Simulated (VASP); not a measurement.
Input of a VASP 6.6.1 run:

Contents of run.py:

```python
from ase.calculators.vasp import Vasp
from ase.eos import EquationOfState
from ase.io import Trajectory
from ase.io import read
from ase.units import GPa

atoms = read('POSCAR')
calc = Vasp(
    directory='calc',
    xc='optpbe-vdw',
    pp='PBE',
    setups='recommended',
    prec='Accurate',
    encut=520,
    ediff=1e-06,
    ismear=1,
    sigma=0.1,
    lreal=False,
    lasph=True,
    nelm=60,
    algo='Normal',
    isif=2,
    lwave=False,
    lcharg=False,
    kpts=[10, 10, 10],
    gamma=True,
)
atoms.calc = calc
cell = atoms.cell.copy()
volumes, energies = [], []
traj = Trajectory('eos.traj', 'w')
for x in [0.94, 0.96, 0.98, 1.0, 1.02, 1.04, 1.06]:
    atoms.set_cell(cell * x ** (1 / 3), scale_atoms=True)
    volumes.append(atoms.get_volume())
    energies.append(atoms.get_potential_energy())
    traj.write(atoms)
    print(f'{x:5.2f} {volumes[-1]:12.5f} {energies[-1]:14.6f}')

v0, e0, B = EquationOfState(volumes, energies, eos='vinet').fit()
print(f'V0 = {v0:.4f} A^3, E0 = {e0:.6f} eV, B = {B / GPa:.2f} GPa')
```

POSCAR

```
Cd
1.0
    0.0000000000      2.2181497500      2.2181497500
    2.2181497500      0.0000000000      2.2181497500
    2.2181497500      2.2181497500      0.0000000000
Cd
1
Direct
    0.0000000000      0.0000000000      0.0000000000
```

Potentials or basis: VASP PAW PBE potentials, release 64 (Cd).

Command:

```sh
$ python run.py
```

Question: Predict the bulk modulus.

Answer: 40 GPa (rough).

Question: Predict the equilibrium volume.

Answer: 23.46 Å³/atom (rough: see the caveat).

Energy against volume, from the lowest point:
```
volume (Å³/atom)  energy (meV/atom)
          20.518              61.28
          20.954              42.23
          21.391              27.23
          21.827              15.96
          22.264               7.93
          22.701               2.71
          23.137               0.00
```

Caveat: the minimum lies near or beyond the end of the volumes run; the PAW data sets were made with another functional, which shifts forces and pressure a little.

The optPBE-vdW equation of state behind this took 1.9 min (wall time) on one MPI rank of Intel Xeon Platinum 8488C (Sapphire Rapids). The host was shared with other jobs, which can slow a run.
